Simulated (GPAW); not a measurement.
Crystal: TiP.

```
Ti P
1.0
     4.23391    0.00000    0.00000
    -2.11696    3.66667    0.00000
     0.00000    0.00000    4.87092
Ti P
2 2
Direct
  0.33333 0.66667 0.25000
  0.66667 0.33333 0.75000
  0.66667 0.33333 0.25000
  0.33333 0.66667 0.75000
```

The cell comes from a database or a generator and needn't be the stable form of this composition.

- Program: GPAW 26.7.0
- Task: relaxation of cell and atoms
- Functional: PBEsol
- Dispersion: D4
- Potentials or basis: PAW data sets generated in the run's folder for this functional
- Cutoff: 600 eV
- Basis: pw
- k mesh: 5 × 5 × 4
- Occupations: fermi-dirac, width 0.05 eV
- Spin: no spin polarisation

At the start: pressure -4.7 GPa; volume 18.90 Å³/atom.

Question: Where does the relaxation end?

Answer: Over 6 steps the energy falls by 11.0 meV/atom and the volume is 18.09 Å³/atom (-4.3 %); space group P6_3/mmc (No. 194, to 0.05 Å).

Step by step:
```csv
step,energy change (eV),largest force (eV/Å),pressure (GPa),volume (Å³)
1,0.0000,0.0000,-4.74,75.62
2,-0.0114,0.0000,-4.15,75.17
3,-0.0429,0.0000,0.20,72.20
4,-0.0433,0.0000,0.00,72.33
5,-0.0435,0.0000,-0.07,72.36
6,-0.0439,0.0000,-0.10,72.37
```

Final structure:
```
Ti P
1.0
     4.16867    0.00000    0.00000
    -2.08433    3.61017    0.00000
     0.00000    0.00000    4.80869
Ti P
2 2
Direct
  0.33333 0.66667 0.25000
  0.66667 0.33333 0.75000
  0.66667 0.33333 0.25000
  0.33333 0.66667 0.75000
```

Caveat: the real-space grid changes only in steps as the cell moves; pairwise dispersion overbinds metals, which lowers pressure and volume.

Timing: the PBEsol+D4 cell relaxation behind this (4 atoms in its input) took 2.4 min (wall time) on one thread of Arm Neoverse V1. The host was shared with other jobs, which can slow a run.
